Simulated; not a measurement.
**NaNbS₂: input and output**

The input, for the program (plane waves, PAW):

```yaml
crystal:
  lattice:
    - [1.693769, 2.933693, 0.0]
    - [-1.693769, 2.933693, 0.0]
    - [0.0, 0.0, 14.612911]
  atoms:
    - { symbol: S, position: [0.3333, 0.3334, 0.142] }
    - { symbol: S, position: [0.6666, 0.6667, 0.642] }
    - { symbol: S, position: [0.3333, 0.3334, 0.358] }
    - { symbol: S, position: [0.6667, 0.6667, 0.858] }
    - { symbol: Nb, position: [0.0, 0.0, 0.25] }
    - { symbol: Nb, position: [0.0, 0.0, 0.75] }
    - { symbol: Na, position: [0.0, 0.0, 0.0] }
    - { symbol: Na, position: [0.0, 0.0, 0.5] }
  symmetry: { tolerance: 0.0003 }
kpoints:
  mp_grid: { grid: [9, 9, 2], shift: [0, 0, 0] }
  band_path:
    path:
      - [0.0, 0.0, 0.0]
      - [0.49999992, -8.0e-08, 0.0]
      - [0.66666658, 0.33333325, 0.0]
      - [0.0, 0.0, 0.0]
      - [0.0, 0.0, 0.5]
      - [0.49999992, -8.0e-08, 0.5]
      - [0.66666658, 0.33333325, 0.5]
      - [0.0, 0.0, 0.5]
      - [0.49999992, -8.0e-08, 0.5]
      - [0.49999992, -8.0e-08, 0.0]
      - [0.66666658, 0.33333325, 0.5]
    npoints: 6
magnetization:
  spin_polarized: false
scf:
  occupations: { method: methfessel_paxton, width: 0.1773 }
  lower_state_search: "off"
  max_iter: 200
hamiltonian:
  pseudopotentials: { kind: paw }
  xc: r2scan
basis:
  ecutwfc: 500
  fft_grid_basis: typed
output:
  forces: true
  stress: true
  eigenvalues: true
  bader: true
  populations: true
  elf: true
  write_potential: true
  volumetric_format: npy
  dos:
    e_range: [-12, 8]
    de: 0.05
    projected: { site_lists: { Na: [Na], Nb: [Nb], S: [S] } }
checkpoint:
  read: saved_state
```

The run starts from an earlier solution of this cell. 

Parts of the output:

```
SCF iter   1: F=—  Δρ=1.02e-3  dr2=3.26e-4  dr2_τ=2.83e-3
SCF iter   2: F=—  S|Δr|=    0.00e0  Δρ=5.26e-4  dr2=1.00e-4  dr2_τ=1.33e-4
SCF iter   3: F=—  S|Δr|=    0.00e0  Δρ=7.50e-5  dr2=5.94e-6  dr2_τ=1.41e-6
SCF iter   4: F=—  S|Δr|=    0.00e0  Δρ=1.93e-5  dr2=5.11e-7  dr2_τ=7.73e-8
SCF iter   5: F=-15739.1498 eV  S|Δr|=    0.00e0  Δρ=7.81e-6  dr2=4.89e-8  dr2_τ=1.07e-8
Free energy (F): -15739.1498 eV
Harris-Foulkes:  -15739.1498 eV  (|F-HF|=6.75e-8)
Internal energy: -15739.1498 eV  (E = F + TS)
E sigma→0 (E₀):  -15739.1498 eV
Entropy (-TS):   0.0000 eV (0.006 meV/atom)
Fermi energy:    10.3595 eV
--- Per-component energies (eV) ---
  E_band       = -693.1964
  E_kinetic    = 1460.4621
  E_local      = -4994.6758  (includes V_loc(G=0)·N_el)
  E_nonlocal   = 580.8182
  E_hartree    = 1755.2146
  E_xc         = -784.0164
  E_vxc        = -966.1974  (∫ρ·V_xc dr)
  E_paw        = -9152.9113  (= ΣΔE_a)
  E_vpaw       = -340.5458  (= ΣTr[D̂ρ^β])
  E_aug_tail   = 0.0000  (compensation charges beyond the density's cutoff)
  E_vtau       = 56.5166  (kinetic-family band-sum trace: ∫τ·v_τ [+ j·A + Jᵃ·Aᵃ] dr)
  E_ewald      = -4603.1647
  E_core_change = -0.8765  (= ΣΔE_core)
  E_smearing   = 0.0000  (= −TS)
--- Stress (GPa, compression-positive) ---
        0.7266       0.0000       0.0000
        0.0000       0.7266       0.0000
        0.0000       0.0000      -4.2515
  P = ⅓ Tr σ = -0.9328 GPa (-9.328 kbar)
--- Bader charges: 8 sites ---
  site symbol  charge [e]  shift [e]
     0      S     -1.1855     0.0009
     1      S     -1.1855     0.0009
     2      S     -1.1855     0.0009
     3      S     -1.1855     0.0009
     4     Nb      1.5230     0.0015
     5     Nb      1.5230     0.0015
     6     Na      0.8480     0.0003
     7     Na      0.8480     0.0003
```

Origin: a database entry at a rescaled volume. Caveats: wide smearing.

The run behind this (8 atoms in its input) took 95 s of wall time on one thread (processor not recorded). The program was a development build.
